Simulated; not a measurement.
# CdSb2Se3Br2: the band gap up the ladder of functionals

One table from this session's results is given with a row withheld; the runs are named, their logs left out.

The runs shown are made with an electronic-structure code. PAW datasets, plane waves. (Simulation; spin polarisation is off.)

**Starting point**

The cell was relaxed beforehand with r2SCAN+rVV10.

Space group C2/m (No. 12), monoclinic; conventional cell a = 21.121 Å, b = 4.029 Å, c = 12.228 Å, β = 119.3°, 28.35 Å³ an atom. Around Cd lie 1 Se at 2.69 Å and 5 Br at 2.72–2.96 Å; around Sb lie 3 Se at 2.61–2.71 Å; around Sb lie 3 Se at 2.59–2.80 Å; around Se lie 1 Cd at 2.69 Å and 2 Sb at 2.71 Å; around Se lie 3 Sb at 2.61–2.80 Å.

As a file:

```cif
data_structure
_symmetry_space_group_name_H-M 'C2/m'
_symmetry_Int_Tables_number 12
_cell_length_a 21.1212
_cell_length_b 4.0293
_cell_length_c 12.2280
_cell_angle_alpha 90.000
_cell_angle_beta 119.322
_cell_angle_gamma 90.000
_cell_volume 907.33
loop_
_atom_site_label
_atom_site_type_symbol
_atom_site_symmetry_multiplicity
_atom_site_Wyckoff_symbol
_atom_site_fract_x
_atom_site_fract_y
_atom_site_fract_z
_atom_site_occupancy
Cd1 Cd 4 i 0.15089 0.50000 0.45138 1
Sb1 Sb 4 i 0.95396 0.00000 0.21745 1
Sb2 Sb 4 i 0.29500 0.00000 0.90841 1
Se1 Se 4 i 0.03881 0.50000 0.21492 1
Se2 Se 4 i 0.60034 0.50000 0.02596 1
Se3 Se 4 i 0.82082 0.50000 0.13832 1
Br1 Br 4 i 0.89534 0.00000 0.45423 1
Br2 Br 4 i 0.28852 0.50000 0.64902 1
```

Set-up of the first run:

The input, input.yaml:

```yaml
crystal:
  lattice:
    - [10.5591131202, -2.0146674343, 0.1763152435]
    - [10.5591131202, 2.0146674343, 0.1763152435]
    - [-6.1654831437, 0.0, 10.5598747565]
  atoms:
    - { symbol: Cd, position: [0.6508934784, 0.6508934784, 0.4513808938] }
    - { symbol: Cd, position: [0.3491065216, 0.3491065216, 0.5486191062] }
    - { symbol: Sb, position: [0.9539583512, 0.9539583512, 0.2174543306] }
    - { symbol: Sb, position: [0.0460416488, 0.0460416488, 0.7825456694] }
    - { symbol: Sb, position: [0.2950042, 0.2950042, 0.9084129399] }
    - { symbol: Sb, position: [0.7049958, 0.7049958, 0.0915870601] }
    - { symbol: Se, position: [0.5388065191, 0.5388065191, 0.214920433] }
    - { symbol: Se, position: [0.1003362722, 0.1003362722, 0.0259590577] }
    - { symbol: Se, position: [0.4611934809, 0.4611934809, 0.785079567] }
    - { symbol: Se, position: [0.3208204024, 0.3208204024, 0.1383172005] }
    - { symbol: Se, position: [0.8996637278, 0.8996637278, 0.9740409423] }
    - { symbol: Se, position: [0.6791795976, 0.6791795976, 0.8616827995] }
    - { symbol: Br, position: [0.895336075, 0.895336075, 0.4542280165] }
    - { symbol: Br, position: [0.104663925, 0.104663925, 0.5457719835] }
    - { symbol: Br, position: [0.7885211652, 0.7885211652, 0.6490205218] }
    - { symbol: Br, position: [0.2114788348, 0.2114788348, 0.3509794782] }
kpoints:
  mp_grid: { grid: [6, 6, 4] }
  band_path:
    path:
      - [[0.0, 0.0, 0.0], [-0.2619690190171, 0.2619690190171, -4.493727132053e-19]]
      - [[-0.7380309809829, -0.2619690190171, 2.739315377746e-16], [-0.5, -0.5, 2.739315377746e-16], [0.0, 0.0, 0.0], [-0.5, -0.5, 0.5], [-0.7481554033816, -0.2518445966184, 0.5]]
      - [[-0.2518445966184, 0.2518445966184, 0.5], [-8.498379837822e-20, -8.498379837822e-20, 0.5], [0.0, 0.0, 0.0]]
      - [[-0.5, -6.957837326406e-17, 0.5], [0.0, 0.0, 0.0], [-0.5, -8.329788027064e-17, 1.369657688873e-16]]
    npoints: 10
hamiltonian:
  xc: pbe
scf:
  occupations: { method: fermi_dirac, width: 0.02 }
  n_extra_bands: 8
output:
  forces: true
  stress: true
  eigenvalues: true
```

Among the steps run: PBE band path; r2SCAN at the same geometry; HSE06; PBE+SOC at the same geometry; Single point with PBE0.

One table of the session follows, with a row left open; its other results are not shown here.

```
  level  gap (eV)
    PBE         ?
 r2SCAN      1.34
  HSE06      1.65
PBE+SOC      1.02
   PBE0      2.26
```

Q: Estimate the row for PBE from the others.

As computed: gap (eV): 1.10. In the column «gap (eV)» it lies between PBE+SOC (1.02) and r2SCAN (1.34).

Meshes: PBE 6×6×4, r2SCAN 6×6×4, HSE06 4×4×2, PBE+SOC 6×6×4, PBE0 4×4×2

In words: PBE+SOC gives the least gap, 1.02 eV, and PBE0 the largest, 2.26 eV. Against HSE06, PBE is short by 0.55 eV, at 66 % of it, and r2SCAN 81 %. PBE0 lies 0.60 eV above HSE06, which differs from it by screening the long-range exchange.

Limits of these values: Warnings in the runs' records: stress scf threshold loose, stress exchange threshold loose.

Run times: 5 timed runs behind this (inputs of 16 atoms) needed 17 s to 6.4 min of wall time each (median 20 s), on one NVIDIA H100 GPU, with 2 threads of AMD EPYC 7R13 (Zen 3). Of these: r2SCAN single point, 17 s; PBE band structure, 19 s; HSE06 single point, 6 min; PBE0 single point, 6.4 min. The times give a sense of scale, and aren't a controlled comparison. The hosts were shared, so the times are rough. The program was a development build.
